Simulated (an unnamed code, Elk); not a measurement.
Files that Elk wrote for RbBr, in atomic units. Theory: DFT, PBE, all-electron APW+lo, Dirac cores, scalar-relativistic bands (Elk 11.2.3 with local patches).

```
CELL_PARAMETERS angstrom
0.00000 3.42750 3.42750
3.42750 0.00000 3.42750
3.42750 3.42750 0.00000
ATOMIC_POSITIONS crystal
Rb 0.00000 0.00000 0.00000
Br 0.50000 0.50000 0.50000
```

The cell is COD entry 1010048, as deposited and not checked against the literature; nothing was relaxed. It is an old determination, and later ones may differ.

Settings: a Γ-centred 7×7×7 k mesh, Fermi–Dirac smearing of 0.0136 eV, R·Kmax = 8 on the mean sphere radius, lmax = 10, no spin polarisation; local orbitals for empty d or f shells were added to the species files; the unnamed code's LAPW agrees with Elk's plain run of this crystal within 0.15 eV in the gap (where the two part, Elk's levels and gaps are left out).

EVALCORE.OUT

```
Species :    1 (Rb), atom :    1
 n =  1, l =  0, k =  1 :   -552.0022054    
 n =  2, l =  0, k =  1 :   -73.49085450    
 n =  2, l =  1, k =  1 :   -66.62862175    
 n =  2, l =  1, k =  2 :   -64.39479695    
 n =  3, l =  0, k =  1 :   -10.67462872    
 n =  3, l =  1, k =  1 :   -8.216346548    
 n =  3, l =  1, k =  2 :   -7.880807990    
 n =  3, l =  2, k =  2 :   -3.581038501    
 n =  3, l =  2, k =  3 :   -3.524079008    
Species :    2 (Br), atom :    1
 n =  1, l =  0, k =  1 :   -488.9560162    
 n =  2, l =  0, k =  1 :   -63.35134795    
 n =  2, l =  1, k =  1 :   -57.01685704    
 n =  2, l =  1, k =  2 :   -55.27109116    
 n =  3, l =  0, k =  1 :   -8.435090824    
 n =  3, l =  1, k =  1 :   -6.232794887    
 n =  3, l =  1, k =  2 :   -5.981641723
```

LINENGY.OUT

```
Species : 1 (Rb), atom : 1
 APW functions :
  l = 0, energy derivative = 0 :   0.1500000000    
  l = 1, energy derivative = 0 :   0.1500000000    
  l = 2, energy derivative = 0 :   0.1500000000    
  l = 3, energy derivative = 0 :   0.1500000000    
  l = 4, energy derivative = 0 :   0.1500000000    
  l = 5, energy derivative = 0 :   0.1500000000    
  l = 6, energy derivative = 0 :   0.1500000000    
  l = 7, energy derivative = 0 :   0.1500000000    
  l = 8, energy derivative = 0 :   0.1500000000    
  l = 9, energy derivative = 0 :   0.1500000000    
  l = 10, energy derivative = 0 :   0.1500000000    
 local-orbital functions :
  l.o. = 1, l = 0, energy derivative = 0 :   0.1500000000    
  l.o. = 1, l = 0, energy derivative = 1 :   0.1500000000    
  l.o. = 2, l = 1, energy derivative = 0 :   0.1500000000    
  l.o. = 2, l = 1, energy derivative = 1 :   0.1500000000    
  l.o. = 3, l = 0, energy derivative = 0 :   0.1500000000    
  l.o. = 3, l = 0, energy derivative = 0 :  -0.8905515208    
  l.o. = 4, l = 1, energy derivative = 0 :   0.1500000000    
  l.o. = 4, l = 1, energy derivative = 0 :  -0.2643523084    
  l.o. = 5, l = 2, energy derivative = 0 :   0.3000000000    
  l.o. = 5, l = 2, energy derivative = 1 :   0.3000000000    
Species : 2 (Br), atom : 1
 APW functions :
  l = 0, energy derivative = 0 :   0.1500000000    
  l = 1, energy derivative = 0 :   0.1500000000    
  l = 2, energy derivative = 0 :   0.1500000000    
  l = 3, energy derivative = 0 :   0.1500000000    
  l = 4, energy derivative = 0 :   0.1500000000    
  l = 5, energy derivative = 0 :   0.1500000000    
  l = 6, energy derivative = 0 :   0.1500000000    
  l = 7, energy derivative = 0 :   0.1500000000    
  l = 8, energy derivative = 0 :   0.1500000000    
  l = 9, energy derivative = 0 :   0.1500000000    
  l = 10, energy derivative = 0 :   0.1500000000    
 local-orbital functions :
  l.o. = 1, l = 0, energy derivative = 0 :   0.1500000000    
  l.o. = 1, l = 0, energy derivative = 1 :   0.1500000000    
  l.o. = 2, l = 1, energy derivative = 0 :   0.1500000000    
  l.o. = 2, l = 1, energy derivative = 1 :   0.1500000000    
  l.o. = 3, l = 2, energy derivative = 0 :   0.1500000000    
  l.o. = 3, l = 2, energy derivative = 1 :   0.1500000000    
  l.o. = 4, l = 2, energy derivative = 0 :   0.1500000000    
  l.o. = 4, l = 2, energy derivative = 0 :   -2.140347049    
  l.o. = 5, l = 0, energy derivative = 0 :   0.1500000000    
  l.o. = 5, l = 0, energy derivative = 0 :  -0.3583075404    
  l.o. = 6, l = 2, energy derivative = 0 :   0.1500000000    
  l.o. = 6, l = 2, energy derivative = 1 :   0.1500000000    
  l.o. = 6, l = 2, energy derivative = 2 :   0.1500000000
```

Question: The reference level, the valence-band top, lies at -0.00522 Ha. How far below it, in eV, is the 1s level of the first atom?

Answer: 15020.6 eV.

Wall time with 2 atoms in the input: unnamed code, 5.3 s on one thread (processor not recorded). Time covers all that its run computed. Some hosts were shared, so the times are rough. The unnamed code was a development build.
